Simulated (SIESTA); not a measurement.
The system is Zr2AlSi.

```
Zr Si Al
1.0
     3.84949    0.00000    0.00000
     0.00000    1.92723    5.09051
     0.00000   -1.92723    5.09051
Zr Si Al
2 1 1
Direct
  0.50000 0.85629 0.85629
  0.00000 0.14342 0.14342
  0.50000 0.57973 0.57973
  0.00000 0.42056 0.42056
```

The cell comes from a database or a generator and needn't be the stable form of this composition.

- Program: SIESTA 5.4.2
- Task: single point
- Functional: PBEsol
- Potentials or basis: PseudoDojo 0.4 standard (PBEsol files)
- Basis: DZP (energy shift 0.003 Ry; two zetas on semicore shells)
- Grid cutoff: 800 Ry
- Energy shift: 0.003 Ry
- k mesh: 7 × 7 × 7
- Occupations: fermi-dirac, width 0.05 eV
- Spin: no spin polarisation

On this cell: pressure -3.0 GPa; largest force 0.095 eV/Å; band gap on the k mesh none (metal or under the smearing width).

The same run follows on a disturbed copy (atoms moved at random, drawn with an rms of 0.05 Å):

```
CELL_PARAMETERS angstrom
3.84949 0.00000 0.00000
0.00000 1.92723 5.09051
0.00000 -1.92723 5.09051
ATOMIC_POSITIONS crystal
Zr 0.49992 0.84571 0.86446
Zr 0.01259 0.15556 0.13653
Si 0.50136 0.57607 0.58353
Al 0.99939 0.40804 0.42844
```

Question: What changes?

Answer: The energy (extrapolated to zero smearing) moves by +8.0 meV/atom; pressure -3.0 GPa; largest force 0.700 eV/Å; band gap on the k mesh none (metal or under the smearing width).

Forces on the atoms (eV/Å):
```
Zr   0.073  0.156  0.039
Zr  -0.343 -0.524 -0.312
Si   0.194  0.254 -0.055
Al   0.076  0.114  0.328
```

Stress tensor (GPa, compression positive):
```
-2.96  0.16 -0.45
 0.16 -3.67 -0.97
-0.45 -0.97 -2.24
```

Caveats: the basis of atomic orbitals isn't converged, which shifts pressures, moduli and gaps.

Of two timed runs behind this (PBEsol single point; inputs of 4 atoms), the shorter took 5.8 min of wall time and the longer 6.2 min, on one thread of Arm Neoverse V2. Launch command of the longer: `siesta < Zr2AlSi.fdf > Zr2AlSi.out 2>&1`. The hosts were shared with other jobs.
